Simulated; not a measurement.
# Convergence of CsH with the k-point mesh

All numbers below come from DFT PBE, scalar-relativistic, plane waves, PAW.

```
Cs H
1.0
     0.00000    3.18800    3.18800
     3.18800    0.00000    3.18800
     3.18800    3.18800    0.00000
Cs H
1 1
Direct
  0.00000 0.00000 0.00000
  0.50000 0.50000 0.50000
```

* plane-wave cutoff: 420 eV
* occupation rule: Gaussian smearing, 0.02 eV
* spin treatment: unpolarised

The atoms stay fixed while the k-point mesh is varied. ΔE is the energy extrapolated to zero smearing, less that of the reference run (12×12×12). The cell isn't necessarily relaxed at this level. The meshes are Γ-centred. Spin–orbit coupling is left out. Pressure is positive in compression.

(1) One run gave ΔE = 0.48 meV/atom and P = 0.27 GPa. Which k-point mesh did it use, of 1×1×1, 2×2×2, 4×4×4, 6×6×6, 8×8×8, 10×10×10?

Answers

(1) 4×4×4. All runs:

```
    mesh  ΔE (meV/atom) P (GPa) gap on mesh (eV) irreducible points
   1×1×1           11.3     9.76             7.620                   1
   2×2×2           45.4     0.89             2.251                   3
   4×4×4           0.48     0.27             2.328                   8
   6×6×6           0.02     0.26             2.330                  16
   8×8×8           0.00     0.26             2.330                  29
10×10×10           0.00     0.26             2.330                  47
12×12×12           0.00     0.26             2.330                  72
```

Time and hardware: 7 timed runs behind this (PBE single point; inputs of 2 atoms) took 0.31 to 1.1 s of wall time each (median 0.48 s), on 2 threads (processor not recorded). The program was a development build.
